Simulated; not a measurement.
**Pb: equation of state with r2SCAN**

Crystal: Pb.

```
Pb
1.0
    -1.97966    1.97966    1.97966
     1.97966   -1.97966    1.97966
     1.97966    1.97966   -1.97966
Pb
1
Cartesian
  0.0000 0.0000 0.0000
```

This isn't the form of Pb at room conditions, which is fcc.

```yaml
Program: an electronic-structure code
Task: equation of state
Functional: r2SCAN
Potentials_or_basis: all-electron LAPW, scalar-relativistic
Basis_error_allowed: 0.001 eV/atom
k_mesh: 9 × 9 × 9
Occupations: fermi-dirac, width 0.05 eV
Spin: no spin polarisation
```

The equilibrium volume is 30.75 Å³/atom. The bulk modulus is 44 GPa and the pressure derivative of the bulk modulus is 5.4.

Energy against volume, from the lowest point:
```tsv
volume (Å³/atom)	energy (meV/atom)
29.172	12.19
29.792	4.10
30.413	0.18
31.034	0.00
31.654	3.10
32.275	9.05
32.896	17.48
```

All runs of the series together: 31 s on 1 thread of Arm Neoverse V2, on a shared host.

The run has no spin-orbit coupling, so splittings on Pb are missing.
